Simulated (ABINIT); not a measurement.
# PtS (P4_2/mmc) in ABINIT: band structure with r2SCAN

Aim: the band structure of PtS with r2SCAN.

All numbers are computed with ABINIT 10.8.3 (patched build); they aren't measurements. Logs are shortened: lines on timing, memory, paths and dates and some standing lists are left out, and cuts for length are marked. The log counts tension as positive stress, the text compression.

## (1) Starting point

The structure is tetragonal, space group P4_2/mmc (No. 131). The conventional cell has a = 3.494 Å, b = 3.494 Å, c = 6.116 Å, α = 90.00°, β = 90.00°, γ = 90.00°. Pt (site symmetry mmm) is surrounded by 4 S at 2.32 Å. S (site symmetry -4m2) has 4 Pt at 2.32 Å as nearest neighbours.

The cell comes from a database or a generator and needn't be the stable form of this composition.

## (2) Band structure, r2SCAN

File run.abi:

```
# Datasets: ground state, then fixed potential
ndtset 2

# Pseudopotentials
pp_dirpath "./"
pseudos "Pt.GGA_PBE-JTH.xml, S.GGA_PBE-JTH.xml"

# Structure
acell 3.49446173 3.49446173 6.11629389 Angstrom
rprim
     1.0000000000     0.0000000000     0.0000000000
     0.0000000000     1.0000000000     0.0000000000
     0.0000000000     0.0000000000     1.0000000000
ntypat 2
znucl 78 16
natom 4
typat 1 1 2 2
xcart
     0.0000000000     3.3017878113     0.0000000000
     3.3017878113     0.0000000000     5.7790601749
     0.0000000000     0.0000000000     2.8895300875
     0.0000000000     0.0000000000     8.6685902624

# Plane-wave basis
ecut 24.0
pawecutdg 46.0

# Exchange and correlation
ixc -497498
usekden 1
pawxcdev 0

# Bands and occupations
occopt 3
tsmear 0.05 eV

# SCF cycle
nstep 100

# Output
iomode 3
prtwf 0
prteig 0
prtebands 0
prtden1 1
prtkden1 1
prtvha1 1
prtvclmb1 1
prtpot1 1

# Dataset 1
kptopt1 1
ngkpt1 8 8 5
nshiftk1 1
shiftk1 0.0 0.0 0.0
nband1 20
tolvrs1 1.0e-7

# Dataset 2: bands along G-X-M-G-Z-R-A-Z
iscf2 -2
getden2 1
getkden2 1
nband2 26
nbdbuf2 4
tolwfr2 1.0e-11
kptopt2 -7
ndivsm2 6
prteig2 1
kptbounds2
     0.0000000000     0.0000000000     0.0000000000
     0.0000000000     0.5000000000     0.0000000000
     0.5000000000     0.5000000000     0.0000000000
     0.0000000000     0.0000000000     0.0000000000
     0.0000000000     0.0000000000     0.5000000000
     0.0000000000     0.5000000000     0.5000000000
     0.5000000000     0.5000000000     0.5000000000
     0.0000000000     0.0000000000     0.5000000000
```

Potentials or basis: JTH PAW PBE v2.0.

Run with:

```bash
> abinit run.abi > log 2>&1
```

run.abo:

```text
.Version 10.8.3 of ABINIT
 DATASET    1 : space group P4_2/m m c (#131); Bravais tP (primitive tetrag.)
================================================================================
 Values of the parameters that define the memory need for DATASET  1.
     intxc =       0    ionmov =       0      iscf =      17    lmnmax =      18
     lnmax =       6     mgfft =      54  mpssoang =       3    mqgrid =    3529
     natom =       4  nloc_mem =       2    nspden =       1   nspinor =       1
    nsppol =       1      nsym =      16    n1xccc =       1    ntypat =       2
    occopt =       3   xclevel =       2
       mpw =        2851          nfft =       48600          nkpt =          45
 PAW method is used; the additional fine FFT grid is defined by:
   mgfftf=        72    nfftf =    145800
================================================================================
================================================================================

 DATASET    2 : space group P4_2/m m c (#131); Bravais tP (primitive tetrag.)
================================================================================
 Values of the parameters that define the memory need for DATASET  2.
     intxc =       0    ionmov =       0      iscf =      -2    lmnmax =      18
     lnmax =       6     mgfft =      54  mpssoang =       3    mqgrid =    3529
     natom =       4  nloc_mem =       2    nspden =       1   nspinor =       1
    nsppol =       1      nsym =      16    n1xccc =       1    ntypat =       2
    occopt =       3   xclevel =       2
       mpw =        2877          nfft =       48600          nkpt =          81
 PAW method is used; the additional fine FFT grid is defined by:
   mgfftf=        72    nfftf =    145800
================================================================================
================================================================================

--------------------------------------------------------------------------------
------------- Echo of variables that govern the present computation ------------
--------------------------------------------------------------------------------
 -outvars: echo values of preprocessed input variables --------
            acell      6.6035756272E+00  6.6035756272E+00  1.1558120358E+01 Bohr
              amu      1.95080000E+02  3.20660000E+01
             ecut      2.40000000E+01 Hartree
           getden1          0
           getden2          1
          getkden1          0
          getkden2          1
             iscf1         17
             iscf2         -2
                       outvar_i_n : Printing only first  50 k-points.
              ixc     -497498
           jdtset        1    2
                       outvar_i_n : Printing only first  50 k-points.
           kptopt1          1
           kptopt2         -7
         kptrlatt        8    0    0      0    8    0      0    0    5
          kptrlen1     5.28286050E+01
          kptrlen2     3.00000000E+01
            natom           4
            nband1         20
            nband2         26
           nbdbuf1          0
           nbdbuf2          4
           ndtset           2
           ndivsm1          0
           ndivsm2          6
            ngfft          30      30      54
          ngfftdg          45      45      72
             nkpt1         45
             nkpt2         81
            nstep         100
             nsym          16
           ntypat           2
           occopt           3
        pawecutdg      4.60000000E+01 Hartree
         pawxcdev           0
        prtebands           0
           prteig1          0
           prteig2          1
          prtkden           1
           prtpot1          1
           prtpot2          0
         prtvclmb1          1
         prtvclmb2          0
           prtvha1          1
           prtvha2          0
            prtwf           0
           shiftk1     0.00000000E+00  0.00000000E+00  0.00000000E+00
           shiftk2     5.00000000E-01  5.00000000E-01  5.00000000E-01
          spgroup         131
           tolvrs1     1.00000000E-07
           tolvrs2     0.00000000E+00
           tolwfr1     0.00000000E+00
           tolwfr2     1.00000000E-11
           tsmear      1.83746611E-03 Hartree
[... 278 lines left out ...]

 Fine grid specifications (used for densities):

 getcut: wavevector=  0.0000  0.0000  0.0000  ngfft=  45  45  72
         ecut(hartree)=     46.000   => boxcut(ratio)=   2.04033
--------------------------------------------------------------------------------

================================================================================
 Non-SCF case, kpt    1 (  0.00000  0.00000  0.00000), residuals and eigenvalues=
  9.43E-12  4.50E-12  4.76E-12  7.72E-12  7.89E-12  6.71E-12  9.52E-12  9.48E-12
  4.90E-12  5.86E-12  7.92E-12  5.92E-12  6.68E-12  9.27E-12  4.13E-12  9.49E-12
  4.17E-12  7.83E-12  6.10E-12  6.48E-12  3.70E-12  6.05E-12  6.96E-12  8.81E-12
  9.11E-09  4.09E-07
 -3.6881E-01 -2.8748E-01 -1.1290E-01 -1.5937E-02 -1.5937E-02  6.0331E-02
  9.6935E-02  1.1337E-01  1.1756E-01  1.1756E-01  1.3973E-01  1.3973E-01
  1.4061E-01  1.4920E-01  1.5222E-01  1.6669E-01  3.5471E-01  3.5471E-01
  3.7098E-01  4.3430E-01  4.9665E-01  4.9706E-01  5.1732E-01  5.1732E-01
  6.1289E-01  6.4010E-01
 Non-SCF case, kpt    2 (  0.00000  0.04545  0.00000), residuals and eigenvalues=
[... 785 lines left out ...]
  8.0886E-02  8.0886E-02  1.1005E-01  1.1005E-01  1.3850E-01  1.3850E-01
  1.4565E-01  1.4565E-01  2.0853E-01  2.0853E-01  2.8200E-01  2.8200E-01
  4.4745E-01  4.4745E-01  4.8053E-01  4.8053E-01  6.1715E-01  6.1715E-01
  6.3199E-01  6.3203E-01
 Non-SCF case, kpt   81 (  0.00000  0.00000  0.50000), residuals and eigenvalues=
  6.31E-12  8.97E-12  6.81E-12  8.66E-12  8.16E-12  6.90E-12  8.51E-12  9.26E-12
  8.34E-12  9.01E-12  4.79E-12  7.91E-12  7.83E-12  7.19E-12  9.89E-12  8.32E-12
  4.41E-12  7.02E-12  6.61E-12  6.04E-12  8.94E-12  4.32E-12  8.58E-08  4.33E-07
  1.84E-07  4.36E-06
 -3.3729E-01 -3.3729E-01 -1.8584E-02 -1.8584E-02 -1.3307E-02 -1.3307E-02
  8.3080E-02  8.3080E-02  1.0952E-01  1.0952E-01  1.3727E-01  1.3727E-01
  1.4627E-01  1.4627E-01  2.0889E-01  2.0889E-01  2.8271E-01  2.8271E-01
  4.4616E-01  4.4616E-01  4.7832E-01  4.7832E-01  6.1938E-01  6.1938E-01
  6.3212E-01  6.3213E-01

Result for kinetic energy density :

--------------------------------------------------------------------------------
 Total kinetic energy density [Ha/Bohr^3]
)     Maximum=    4.8590E-01  at reduced coord.    0.0000    0.0000    0.7500
)     Minimum=    2.0805E-03  at reduced coord.    0.4889    0.0000    0.0000
   Integrated=    2.5183E+01
--------------------------------------------------------------------------------

--- !ResultsGS
iteration_state: {dtset: 2, }
comment   : Summary of ground state results
lattice_vectors:
- [  6.6035756,   0.0000000,   0.0000000, ]
- [  0.0000000,   6.6035756,   0.0000000, ]
- [  0.0000000,   0.0000000,  11.5581204, ]
lattice_lengths: [   6.60358,    6.60358,   11.55812, ]
lattice_angles: [ 90.000,  90.000,  90.000, ] # degrees, (23, 13, 12)
lattice_volume:   5.0401739E+02
convergence: {deltae:  0.000E+00, res2:  0.000E+00, residm:  9.998E-12, diffor:  0.000E+00, }
etotal    :   2.67018693E+01
entropy   :   0.00000000E+00
fermie    :   2.33553939E-01
cartesian_stress_tensor: null
pressure_GPa: null
xred      :
- [ -1.7286E-10,   5.0000E-01,  -1.7008E-10, Pt]
- [  5.0000E-01,  -1.7286E-10,   5.0000E-01, Pt]
- [ -1.7286E-10,  -1.7286E-10,   2.5000E-01,  S]
- [ -1.7286E-10,  -1.7286E-10,   7.5000E-01,  S]
cartesian_forces: null
force_length_stats: {min: null, max: null, mean: null, }
...

 Integrated electronic density in atomic spheres:
 ------------------------------------------------
 Atom  Sphere_radius  Integrated_density
    1        2.51622          8.77420375
    2        2.51622          8.77420375
    3        1.90380          3.61158328
    4        1.90380          3.61158328

================================================================================

 ----iterations are completed or convergence reached----

 Mean square residual over all n,k,spin=   70.613E-13; max=  99.978E-13
 reduced coordinates (array xred) for    4 atoms
      -0.000000000173      0.499999999827     -0.000000000170
       0.499999999827     -0.000000000173      0.499999999830
      -0.000000000173     -0.000000000173      0.249999999830
      -0.000000000173     -0.000000000173      0.749999999830

 cartesian coordinates (angstrom) at end:
    1     -0.00000000060404     1.74723086439596    -0.00000000104025
    2      1.74723086439596    -0.00000000060404     3.05814694395975
    3     -0.00000000060404    -0.00000000060404     1.52907347145975
    4     -0.00000000060404    -0.00000000060404     4.58722041645975
 length scales=  6.603575627166  6.603575627166 11.558120357663 bohr
              =  3.494461730000  3.494461730000  6.116293890000 angstroms
 Eigenvalues (hartree) for nkpt=  81  k points:
 kpt#   1, nband= 26, wtk=  1.00000, kpt=  0.0000  0.0000  0.0000 (reduced coord)
  -0.36881   -0.28748   -0.11290   -0.01594   -0.01594    0.06033    0.09693    0.11337
   0.11756    0.11756    0.13973    0.13973    0.14061    0.14920    0.15222    0.16669
   0.35471    0.35471    0.37098    0.43430    0.49665    0.49706    0.51732    0.51732
   0.61289    0.64010
 kpt#   2, nband= 26, wtk=  1.00000, kpt=  0.0000  0.0455  0.0000 (reduced coord)
  -0.36824   -0.28766   -0.11211   -0.01575   -0.01569    0.05990    0.09189    0.11335
   0.11495    0.12083    0.13823    0.13977    0.14138    0.15054    0.15390    0.16798
   0.35089    0.35412    0.37287    0.43772    0.48961    0.50060    0.51696    0.51864
   0.61755    0.63890
 kpt#   3, nband= 26, wtk=  1.00000, kpt=  0.0000  0.0909  0.0000 (reduced coord)
  -0.36655   -0.28819   -0.10978   -0.01521   -0.01489    0.05745    0.08244    0.10904
   0.11424    0.12617    0.13414    0.13989    0.14181    0.15376    0.15895    0.17129
   0.34196    0.35239    0.37809    0.44571    0.46949    0.51213    0.51861    0.52250
   0.62598    0.63538
 kpt#   4, nband= 26, wtk=  1.00000, kpt=  0.0000  0.1364  0.0000 (reduced coord)
  -0.36383   -0.28902   -0.10601   -0.01436   -0.01344    0.04936    0.07636    0.10210
[... 374 lines left out ...]
  -0.33576   -0.33576   -0.02802   -0.02802   -0.00132   -0.00132    0.07501    0.07501
   0.11162    0.11162    0.14153    0.14153    0.14392    0.14392    0.20742    0.20742
   0.28016    0.28016    0.45074    0.45074    0.48717    0.48717    0.61243    0.61243
   0.62957    0.62962
 kpt#  80, nband= 26, wtk=  1.00000, kpt=  0.0333  0.0333  0.5000 (reduced coord)
  -0.33690   -0.33690   -0.02276   -0.02276   -0.00848   -0.00848    0.08089    0.08089
   0.11005    0.11005    0.13850    0.13850    0.14565    0.14565    0.20853    0.20853
   0.28200    0.28200    0.44745    0.44745    0.48053    0.48053    0.61715    0.61715
   0.63199    0.63203
 kpt#  81, nband= 26, wtk=  1.00000, kpt=  0.0000  0.0000  0.5000 (reduced coord)
  -0.33729   -0.33729   -0.01858   -0.01858   -0.01331   -0.01331    0.08308    0.08308
   0.10952    0.10952    0.13727    0.13727    0.14627    0.14627    0.20889    0.20889
   0.28271    0.28271    0.44616    0.44616    0.47832    0.47832    0.61938    0.61938
   0.63212    0.63213

== END DATASET(S) ==============================================================
================================================================================

 -outvars: echo values of variables after computation  --------
            acell      6.6035756272E+00  6.6035756272E+00  1.1558120358E+01 Bohr
           etotal1     2.6701869315E+01
            fcart1    -0.0000000000E+00  9.5567728729E-31  3.0576743848E-29
                      -0.0000000000E+00  9.5567728729E-31  3.0576743848E-29
                      -0.0000000000E+00  9.5567728729E-31 -1.0920265660E-28
                      -0.0000000000E+00 -2.8670318619E-30  4.8049168904E-29
           strten1    -2.0437029394E-05 -2.0437029394E-05 -2.8718157323E-05
                       0.0000000000E+00  0.0000000000E+00  0.0000000000E+00
           xangst     -6.0404345481E-10  1.7472308644E+00 -1.0402487741E-09
                       1.7472308644E+00 -6.0404345481E-10  3.0581469440E+00
                      -6.0404345481E-10 -6.0404345481E-10  1.5290734715E+00
                      -6.0404345481E-10 -6.0404345481E-10  4.5872204165E+00
             xred     -1.7285736731E-10  4.9999999983E-01 -1.7007828479E-10
                       4.9999999983E-01 -1.7285736731E-10  4.9999999983E-01
                      -1.7285736731E-10 -1.7285736731E-10  2.4999999983E-01
                      -1.7285736731E-10 -1.7285736731E-10  7.4999999983E-01
 Calculation completed.
```

It took 13 min on 1 thread of Arm Neoverse V2, shared host; peak memory 0.26 GiB.

Results:

| Quantity | Value |
| --- | --- |
| Free energy | 726.5949 eV |
| Pressure | 0.7 GPa |
| Band gap on the k mesh | 0.64 eV, direct |
| Band gap along the path | 0.64 eV, direct |

Stress tensor (GPa, compression positive):
```
0.60 0.00 0.00
0.00 0.60 0.00
0.00 0.00 0.84
```

Levels at the corners of the path, in eV from the valence-band top:
```csv
point,band 13,band 14,band 15,band 16,band 17,band 18,band 19,band 20
Γ,-2.16,-1.92,-1.84,-1.45,3.67,3.67,4.11,5.84
X,-2.12,-0.93,-0.43,-0.31,1.67,2.88,3.05,5.55
M,-2.42,-1.91,0.00,0.00,0.64,1.69,4.54,6.23
Γ,-2.16,-1.92,-1.84,-1.45,3.67,3.67,4.11,5.84
Z,-2.00,-2.00,-0.30,-0.30,1.71,1.71,6.16,6.16
R,-2.06,-1.89,-1.82,-0.52,2.34,3.71,4.23,6.02
A,-1.09,-1.09,-0.21,-0.21,1.94,1.94,3.75,3.75
Z,-2.00,-2.00,-0.30,-0.30,1.71,1.71,6.16,6.16
```

Caveat: totals of a meta-GGA on PAW files have another zero than those of a GGA; the PAW data sets were made with another functional, which shifts forces and pressure a little; spin-orbit coupling is left out, which moves the levels of the heavy elements; the atomic spheres overlap. r2SCAN opens gaps a little over a GGA but as a rule still falls short of measured ones.
